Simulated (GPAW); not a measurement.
# SnS2 (Berndtite-2T) (P-3m1) in GPAW: settings compared, part 2 of 2

GPAW 26.7.0. The steps go on from the part before.

### 4 Relaxation of cell and atoms, RPBE+D4

File run.py:

```python
from ase.calculators.mixing import SumCalculator
from ase.filters import FrechetCellFilter
from ase.io import read, write
from ase.optimize import BFGS
from dftd4.ase import DFTD4
from gpaw import GPAW, PW

atoms = read('SnS2.xyz')

calc = GPAW(mode=PW(600),
            xc='RPBE',
            kpts={'size': (6, 6, 3), 'gamma': True},
            occupations={'name': 'fermi-dirac', 'width': 0.05},
            nbands=24,
            convergence={'density': 1e-05, 'energy': 1e-05},
            maxiter=150,
            txt='gpaw.txt')
atoms.calc = SumCalculator([calc, DFTD4(method='rpbe')])
opt = BFGS(FrechetCellFilter(atoms), trajectory='relax.traj', logfile='-')
done = opt.run(fmax=0.02, steps=100)
calc.write('gs.gpw')
write('result.traj', atoms)
print('Converged:', done)
print('Cell:', atoms.cell.cellpar().round(4))
print('Volume:', round(atoms.get_volume(), 4))
print(atoms.get_scaled_positions().round(5))
```

File SnS2.xyz:

```xyz
3
Lattice="3.6390000000 0.0000000000 0.0000000000 -1.8195000000 3.1514664444 0.0000000000 0.0000000000 0.0000000000 5.8680000000" Properties=species:S:1:pos:R:3 pbc="T T T"
Sn     0.0000000000      0.0000000000      0.0000000000
S      1.8195000002      1.0504888147      4.4010000000
S     -0.0000000002      2.1009776297      1.4670000000
```

Potentials or basis: the program's PAW data sets (release 1.2.1) made for this functional, pw.

On the command line:

```bash
OMP_NUM_THREADS=1 python run.py
```

gpaw.txt:

```text
__  _  _
 | _ |_)|_||  |
 |__||  | ||/\| - 26.7.0

Input parameters:
  mode=PW(ecut=600.0),
  convergence={'density': 1e-05, 'energy': 1e-05},
  kpts=MonkhorstPack(size=(6, 6, 3), gamma=True),
  maxiter=150,
  nbands=24,
  occupations=Occupations(name='fermi-dirac', width=0.05),
  xc=XC(name='RPBE')

Diagonalizing LCAO Hamiltonian
Converting LCAO to pw mode

            S

         S

       Sn

Atoms  # Å, Bohr magnetons
|   | symbol |         x |        y |        z |    initial magnetic moments |
|---|--------|-----------|----------|----------|-----------------------------|
| 0 |     Sn |  0.000000 | 0.000000 | 0.000000 | ( 0.0000,  0.0000,  0.0000) |
| 1 |      S |  1.819500 | 1.050489 | 4.401000 | ( 0.0000,  0.0000,  0.0000) |
| 2 |      S | -0.000000 | 2.100978 | 1.467000 | ( 0.0000,  0.0000,  0.0000) |

Unit cell  # Å
| periodic |         x |        y |        z |  lengths |     angles |
|----------|-----------|----------|----------|----------|------------|
|      yes |  3.639000 | 0.000000 | 0.000000 | 3.639000 |  90.000000 |
|      yes | -1.819500 | 3.151466 | 0.000000 | 3.639000 |  90.000000 |
|      yes |  0.000000 | 0.000000 | 5.868000 | 5.868000 | 120.000000 |
[... 722 lines left out ...]
| 0 |     Sn |  0.000000 | 0.000000 | -0.000000 | ( 0.0000,  0.0000,  0.0000) |
| 1 |      S |  1.822529 | 1.052234 |  4.386888 | ( 0.0000,  0.0000,  0.0000) |
| 2 |      S | -0.000002 | 2.104473 |  1.483187 | ( 0.0000,  0.0000,  0.0000) |

Unit cell  # Å
| periodic |         x |         y |         z |  lengths |     angles |
|----------|-----------|-----------|-----------|----------|------------|
|      yes |  3.645055 | -0.000001 |  0.000001 | 3.645055 |  90.000028 |
|      yes | -1.822529 |  3.156710 | -0.000001 | 3.645055 |  89.999972 |
|      yes |  0.000001 | -0.000001 |  5.870075 | 5.870075 | 120.000044 |
[... 1646 lines left out ...]
       Sn

Atoms  # Å, Bohr magnetons
|   | symbol |         x |         y |        z |    initial magnetic moments |
|---|--------|-----------|-----------|----------|-----------------------------|
| 0 |     Sn |  0.000000 | -0.000000 | 0.000000 | ( 0.0000,  0.0000,  0.0000) |
| 1 |      S |  1.822649 |  1.052187 | 4.197759 | ( 0.0000,  0.0000,  0.0000) |
| 2 |      S | -0.000036 |  2.104515 | 1.475994 | ( 0.0000,  0.0000,  0.0000) |

Unit cell  # Å
| periodic |         x |         y |         z |  lengths |     angles |
|----------|-----------|-----------|-----------|----------|------------|
|      yes |  3.645119 | -0.000016 |  0.000042 | 3.645119 |  90.001342 |
|      yes | -1.822573 |  3.156757 | -0.000042 | 3.645119 |  89.998658 |
|      yes |  0.000068 | -0.000039 |  5.673753 | 5.673753 | 120.000512 |
[... 222 lines left out ...]
       Sn

Atoms  # Å, Bohr magnetons
|   | symbol |         x |         y |        z |    initial magnetic moments |
|---|--------|-----------|-----------|----------|-----------------------------|
| 0 |     Sn |  0.000000 | -0.000000 | 0.000000 | ( 0.0000,  0.0000,  0.0000) |
| 1 |      S |  1.824402 |  1.053209 | 4.189150 | ( 0.0000,  0.0000,  0.0000) |
| 2 |      S | -0.000031 |  2.106546 | 1.475967 | ( 0.0000,  0.0000,  0.0000) |

Unit cell  # Å
| periodic |         x |         y |         z |  lengths |     angles |
|----------|-----------|-----------|-----------|----------|------------|
|      yes |  3.648621 | -0.000004 |  0.000040 | 3.648621 |  90.001280 |
|      yes | -1.824314 |  3.159797 | -0.000040 | 3.648621 |  89.998720 |
|      yes |  0.000064 | -0.000037 |  5.665117 | 5.665117 | 120.000132 |
[... 209 lines left out ...]
Forces  # eV/Ang
|        x |        y |        z |
|----------|----------|----------|
| -0.00000 |  0.00000 |  0.00000 |  # Sn   0
| -0.00002 |  0.00001 |  0.01128 |  # S    1
|  0.00002 | -0.00001 | -0.01128 |  # S    2

# Writing to gs.gpw (mode='')
```

stdout:

```text
Step          Energy          fmax
BFGS:    0      -14.426404        0.229583
BFGS:    1      -14.428043        0.179640
BFGS:    2      -14.430435        0.111959
BFGS:    3      -14.430768        0.121334
BFGS:    4      -14.433235        0.176443
BFGS:    5      -14.435099        0.161205
BFGS:    6      -14.436193        0.091133
BFGS:    7      -14.436654        0.065795
BFGS:    8      -14.436927        0.069505
BFGS:    9      -14.437242        0.059178
BFGS:   10      -14.437630        0.031189
BFGS:   11      -14.437776        0.014283
Converged: True
Cell: [  3.6486   3.6486   5.6651  90.0013  89.9987 120.0001]
Volume: 65.3125
[[0.      0.      0.     ]
 [0.66667 0.33333 0.73946]
 [0.33333 0.66667 0.26054]]
```

Results:

| Item | Value |
| --- | --- |
| Free energy | -14.4378 eV |
| Relaxed volume | 21.77 Å³/atom |
| Relaxed cell | a = 3.649 Å, b = 3.649 Å, c = 5.665 Å, α = 90.00°, β = 90.00°, γ = 120.00° |
| Space group after relaxing (to 0.05 Å) | P-3m1 (No. 164) |
| Energy gained by relaxing | 3.8 meV/atom |
| Ionic steps | 12 |
| Pressure after relaxing | 0.1 GPa |
| Largest force after relaxing | 0.015 eV/Å |
| Band gap on the k mesh | 1.30 eV, indirect (least direct gap 1.80 eV) |
| Dispersion energy per atom | -0.728 eV |

Forces on the atoms (eV/Å):
```
Sn   0.000  0.000  0.000
S    0.000  0.000 -0.015
S    0.000  0.000  0.015
```

Step by step:
| step | energy change (eV) | largest force (eV/Å) | pressure (GPa) | volume (Å³) |
| --- | --- | --- | --- | --- |
| 1 | 0.0000 | 0.2296 | 0.60 | 67.30 |
| 2 | -0.0016 | 0.1796 | 0.35 | 67.38 |
| 3 | -0.0040 | 0.0314 | -0.39 | 67.57 |
| 4 | -0.0044 | 0.0193 | -0.43 | 67.54 |
| 5 | -0.0068 | 0.0769 | -0.63 | 66.88 |
| 6 | -0.0087 | 0.1094 | -0.46 | 66.06 |
| 7 | -0.0098 | 0.0787 | -0.03 | 65.36 |
| 8 | -0.0103 | 0.0282 | 0.23 | 65.20 |
| 9 | -0.0105 | 0.0024 | 0.32 | 65.21 |
| 10 | -0.0108 | 0.0265 | 0.32 | 65.24 |
| 11 | -0.0112 | 0.0313 | 0.21 | 65.29 |
| 12 | -0.0114 | 0.0148 | 0.06 | 65.31 |

Final structure:
```cif
data_structure
_symmetry_space_group_name_H-M 'P 1'
_symmetry_Int_Tables_number 1
_cell_length_a 3.6486
_cell_length_b 3.6486
_cell_length_c 5.6651
_cell_angle_alpha 90.001
_cell_angle_beta 89.999
_cell_angle_gamma 120.000
_cell_volume 65.31
loop_
_atom_site_label
_atom_site_type_symbol
_atom_site_fract_x
_atom_site_fract_y
_atom_site_fract_z
_atom_site_occupancy
Sn1 Sn 0.00000 0.00000 0.00000 1
S1 S 0.66667 0.33333 0.73946 1
S2 S 0.33333 0.66667 0.26054 1
```

Levels at points of the mesh, in eV from the valence-band top:
```
           k point  band 11  band 12  band 13  band 14  band 15  band 16
(0.00, 0.00, 0.00)    -0.66    -0.66     0.00     1.80     3.49     5.30
(0.50, 0.00, 0.00)    -2.81    -1.40    -0.46     1.68     4.32     5.67
(0.50, 0.50, 0.00)    -2.81    -1.40    -0.46     1.68     4.32     5.67
```

Caveat: the real-space grid changes only in steps as the cell moves; spin-orbit coupling is left out, which moves the levels of the heavy elements; an odd mesh through Γ misses points on the zone boundary, where band edges often lie.

### 5 Summary

```csv
task,level,potentials or basis,cell,k mesh,cutoff (eV),maxiter,convergence,optimizer,fmax,max steps,gap on the mesh (eV),pressure (GPa),relaxed volume (Å³/atom),largest force (eV/Å)
single point,LDA,"the program's PAW data sets (release 1.2.1) made for this functional, pw",as given,7 × 7 × 4,450,120,default,-,-,-,1.28,-1.8,-,0.03
relaxation of cell and atoms,PBE+D3,"GPAW PAW data sets (gpaw-data 1.2.1), pw",relaxed,6 × 6 × 3,600,150,-,BFGS,0.05 eV/Å,60,1.35,-0.1,23.18,0.04
relaxation of cell and atoms,RPBE+D4,"the program's PAW data sets (release 1.2.1) made for this functional, pw",relaxed,6 × 6 × 3,600,150,-,BFGS,0.02 eV/Å,100,1.30,0.1,21.77,0.01
```

Alike in all rows: no spin polarisation; smearing fermi-dirac 0.05 eV.

Caveats: spin-orbit coupling is left out, which moves the levels of the heavy elements; an odd mesh through Γ misses points on the zone boundary, where band edges often lie; the real-space grid changes only in steps as the cell moves (some runs); the cutoff is short for stress and forces, so pressures can be off by a GPa or more (some runs).

Total energies depend on the potentials used, so only differences within one code and one set of settings carry meaning.
